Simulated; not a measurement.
SrBrF (P4/nmm) from a database of computed structures at its r2SCAN geometry, run in a PAW code at 4 levels of theory. Non-magnetic throughout; all numbers are computed.

The LDA input:
```yaml
crystal:
  lattice:
    - [4.217704572, 0.0, 0.0]
    - [0.0, 4.217704572, 0.0]
    - [0.0, 0.0, 7.4066700205]
  atoms:
    - { symbol: Sr, position: [0.0, 0.5, 0.816390092] }
    - { symbol: Sr, position: [0.5, 0.0, 0.183609908] }
    - { symbol: Br, position: [0.5, 0.0, 0.6500207137] }
    - { symbol: Br, position: [0.0, 0.5, 0.3499792863] }
    - { symbol: F, position: [0.5, 0.5, 0.0] }
    - { symbol: F, position: [0.0, 0.0, 0.0] }
kpoints:
  mp_grid: { grid: [6, 6, 4] }
  band_path:
    path:
      - [0.0, 0.0, 0.0]
      - [0.0, 0.5, 0.0]
      - [0.5, 0.5, 0.0]
      - [0.0, 0.0, 0.5]
      - [0.0, 0.5, 0.5]
      - [0.5, 0.5, 0.5]
    npoints: 1
hamiltonian:
  xc: lda
scf:
  occupations: { method: fixed }
  n_extra_bands: 5
output:
  forces: true
  stress: true
  eigenvalues: true
  write_density: true
  write_potential: true
  elf: true
  volumetric_format: npy
```

Main results, then, where recorded, the levels near the gap in eV from the Fermi energy (columns number the bands from 0), one row a point of the path (Γ, X, M, Z, R, A):
```
Crystal: 6 atoms, lattice volume = 131.757 Å³
Symmetry: 16 space group operations
Space group: P4/nmm (ITA 129)
```
```
Basis set: ecut = 420 eV, 2541 PW (Γ)
k-points: 30 of 144
SCF 1 converged in 7 iterations: F = -13877.121734 eV  dr2 = 2.31e-9
Free energy (F): -13877.121734 eV
Fermi energy:    4.597578 eV
--- Forces (eV/Å), atoms counted from 1 ---
  atom   1  Sr      0.00000      0.00000      0.21397
  atom   2  Sr      0.00000      0.00000    -0.21397
  atom   3  Br      0.00000      0.00000      0.03283
  atom   4  Br      0.00000      0.00000    -0.03283
  atom   5  F       0.00000      0.00000      0.00000
  atom   6  F       0.00000      0.00000      0.00000
--- Stress (GPa, compression-positive) ---
       -4.156343       0.000000       0.000000
        0.000000      -4.156343       0.000000
        0.000000       0.000000      -3.743329
  P = ⅓ Tr σ = -4.0187 GPa (-40.187 kbar)
```
```tsv
band_19	band_20	band_21	band_22	band_23	band_24	band_25	band_26
-0.928	-0.928	-0.089	0.000	0.000	4.776	5.037	5.799
-1.660	-0.591	-0.591	-0.324	-0.324	5.966	5.966	6.495
-2.025	-0.784	-0.784	-0.618	-0.618	6.334	6.334	7.445
-0.860	-0.860	-0.691	-0.042	-0.042	5.609	5.835	5.998
-1.800	-0.573	-0.573	-0.201	-0.201	6.074	6.074	7.138
-1.946	-0.726	-0.726	-0.689	-0.689	7.004	7.004	7.475
```

The LDA gap is direct at Γ: 4.78 eV.

**Question.** Another run on the same cell gave
```
Basis set: ecut = 420 eV, 2541 PW (Γ)
k-points: 30 of 144
SCF 1 converged in 9 iterations: F = -14286.322510 eV  dr2 = 8.42e-9
Free energy (F): -14286.322510 eV
Fermi energy:    5.068580 eV
--- Forces (eV/Å), atoms counted from 1 ---
  atom   1  Sr      0.00000      0.00000    -0.09227
  atom   2  Sr      0.00000      0.00000      0.09227
  atom   3  Br      0.00000      0.00000    -0.07993
  atom   4  Br      0.00000      0.00000      0.07993
  atom   5  F       0.00000      0.00000      0.00000
  atom   6  F       0.00000      0.00000      0.00000
--- Stress (GPa, compression-positive) ---
        1.457924       0.000000       0.000000
        0.000000       1.457924       0.000000
        0.000000       0.000000       1.541552
  P = ⅓ Tr σ = 1.4858 GPa (14.858 kbar)
```
```tsv
band_38	band_39	band_40	band_41	band_42	band_43	band_44	band_45	band_46	band_47	band_48	band_49	band_50	band_51	band_52	band_53
-1.174	-1.174	-0.929	-0.929	-0.539	-0.539	-0.059	-0.059	0.000	0.000	5.004	5.004	5.102	5.102	5.891	5.891
-1.807	-1.807	-0.793	-0.793	-0.793	-0.793	-0.409	-0.409	-0.409	-0.409	6.030	6.030	6.030	6.030	6.567	6.567
-2.172	-2.172	-0.990	-0.990	-0.990	-0.990	-0.683	-0.683	-0.683	-0.683	6.429	6.429	6.429	6.429	7.495	7.495
-1.053	-1.053	-0.908	-0.908	-0.861	-0.861	-0.300	-0.300	-0.042	-0.042	5.666	5.666	5.885	5.885	6.180	6.180
-1.940	-1.940	-0.768	-0.768	-0.768	-0.768	-0.301	-0.301	-0.301	-0.301	6.143	6.143	6.143	6.143	7.167	7.167
-2.087	-2.087	-0.983	-0.983	-0.983	-0.983	-0.707	-0.707	-0.707	-0.707	7.106	7.106	7.106	7.106	7.513	7.513
```
Which level of theory gave it?

**Answer.** It is PBE+SOC, with spin-orbit coupling since the bands come doubled, on 6×6×4; the blocks that differ from the first input, but for the band path:
```yaml
hamiltonian:
  xc: pbe
scf:
  occupations: { method: fixed }
  n_extra_bands: 10
magnetization:
  noncollinear: true
  spin_orbit: true
```
PBE+SOC gives a direct gap of 5.00 eV at Γ. The mean pressure at these positions is +1.49 GPa, compression counted positive.

DDH-PBE0. Against the first input these blocks differ (the band path and keys that only write files left aside):
```yaml
crystal:
  # lattice and atoms as above
  host: atoms
kpoints:
  mp_grid: { grid: [4, 4, 2] }
hamiltonian:
  xc:
    exchange: pbe
    correlation: pbe
    exx: { coeff: inverse_dielectric }
```

```
ε∞ on k-mesh 4×4×2 of a primitive cell: xx 3.2648, yy 3.2648, zz 3.1227; 3/Tr ε∞, of that cell with its empty space = 0.3108085950051815
Basis set: ecut = 420 eV, 2541 PW (Γ)
k-points: 12 of 32
SCF 1 stopped early in 2 iterations: F = -14284.364856 eV  dr2 = 1.96e-4
SCF 2 stopped early in 6 iterations: F = -14295.242233 eV  dr2 = 5.14e-6
hybrid outer 1: dexx = +3.595e-2 eV, tail = 8.23e-5 eV
SCF 3 converged in 6 iterations: F = -14295.243676 eV  dr2 = 5.19e-10
hybrid outer 2: dexx = +3.326e-6 eV, tail = 6.33e-8 eV, Δε = 1.08e-3 eV, ΔF = 3.74e-3 eV/Å
Free energy (F): -14295.243677 eV
Fermi energy:    3.355076 eV
--- Forces (eV/Å), atoms counted from 1 ---
  atom   1  Sr      0.00000      0.00000      0.02892
  atom   2  Sr      0.00000      0.00000    -0.02892
  atom   3  Br      0.00000      0.00000    -0.02913
  atom   4  Br      0.00000      0.00000      0.02913
  atom   5  F       0.00000      0.00000      0.00000
  atom   6  F       0.00000      0.00000      0.00000
--- Stress (GPa, compression-positive) ---
        0.019321       0.000000       0.000000
        0.000000       0.019321       0.000000
        0.000000       0.000000       0.203575
  P = ⅓ Tr σ = 0.0807 GPa (0.807 kbar)
```
```tsv
band_19	band_20	band_21	band_22	band_23	band_24	band_25	band_26
-0.999	-0.999	-0.146	0.000	0.000	7.665	7.722	8.583
-1.877	-0.626	-0.626	-0.348	-0.348	8.734	8.734	9.398
-2.186	-0.860	-0.860	-0.666	-0.666	9.220	9.220	10.430
-0.948	-0.948	-0.665	-0.034	-0.034	8.414	8.482	8.836
-2.015	-0.612	-0.612	-0.237	-0.237	8.825	8.825	10.072
-2.127	-0.822	-0.822	-0.733	-0.733	9.890	9.890	10.534
```

DDH-PBE0 gives a direct gap of 7.67 eV at Γ. The mean stress, +0.1 GPa, is small, and the program warns that its thresholds are loose for a hybrid's stress.

PBE0. Against the first input these blocks differ (the band path and keys that only write files left aside):
```yaml
kpoints:
  mp_grid: { grid: [4, 4, 2] }
hamiltonian:
  xc: pbe0
```

```
Basis set: ecut = 420 eV, 2541 PW (Γ)
k-points: 12 of 32
SCF 1 stopped early in 2 iterations: F = -14284.366772 eV  dr2 = 1.60e-4
SCF 2 stopped early in 7 iterations: F = -14293.079815 eV  dr2 = 1.27e-6
hybrid outer 1: dexx = +1.930e-2 eV, tail = 3.51e-5 eV
SCF 3 converged in 5 iterations: F = -14293.080576 eV  dr2 = 7.97e-10
hybrid outer 2: dexx = +1.084e-6 eV, tail = 1.93e-8 eV, Δε = 1.52e-3 eV, ΔF = 3.85e-3 eV/Å
Free energy (F): -14293.080577 eV
Fermi energy:    3.661401 eV
--- Forces (eV/Å), atoms counted from 1 ---
  atom   1  Sr      0.00000      0.00000      0.00567
  atom   2  Sr      0.00000      0.00000    -0.00567
  atom   3  Br      0.00000      0.00000    -0.03874
  atom   4  Br      0.00000      0.00000      0.03874
  atom   5  F       0.00000      0.00000      0.00000
  atom   6  F       0.00000      0.00000      0.00000
--- Stress (GPa, compression-positive) ---
        0.297575       0.000000       0.000000
        0.000000       0.297575       0.000000
        0.000000       0.000000       0.465671
  P = ⅓ Tr σ = 0.3536 GPa (3.536 kbar)
```
```tsv
band_19	band_20	band_21	band_22	band_23	band_24	band_25	band_26
-0.982	-0.982	-0.131	0.000	0.000	7.170	7.239	8.086
-1.828	-0.617	-0.617	-0.340	-0.340	8.235	8.235	8.873
-2.146	-0.839	-0.839	-0.653	-0.653	8.704	8.704	9.888
-0.928	-0.928	-0.660	-0.035	-0.035	7.905	8.004	8.343
-1.967	-0.602	-0.602	-0.227	-0.227	8.330	8.330	9.533
-2.084	-0.798	-0.798	-0.721	-0.721	9.376	9.376	9.972
```

The PBE0 gap is direct at Γ: 7.17 eV. The mean stress, +0.4 GPa, is small, and the program warns that its thresholds are loose for a hybrid's stress.

The hybrids run on coarser meshes, which limits their stresses and small splittings of levels.

Totals of different functionals, or with and without spin-orbit coupling, can't be compared.

Only the levels marked +SOC include spin-orbit coupling.

Run times: 8 timed runs behind this (inputs of 6 atoms) took 2.7 to 47 s of wall time each (median 23 s), on 4 threads of Intel Xeon Platinum 8259CL (Skylake/Cascade Lake). For example: LDA single point, 2.7 s; PBE band structure, 4.2 s; PBE relaxation, 16 s; PBE0 single point, 36 s; r2SCAN relaxation, 36 s. Launch command: `dft run input.yaml --threads 4 --pin off --max-ram 5529MiB --backend cpu --events-out ev --progress --plain --runs-dir out`. Each time covers all that its run computed. The machines were shared, and the program was a development build.
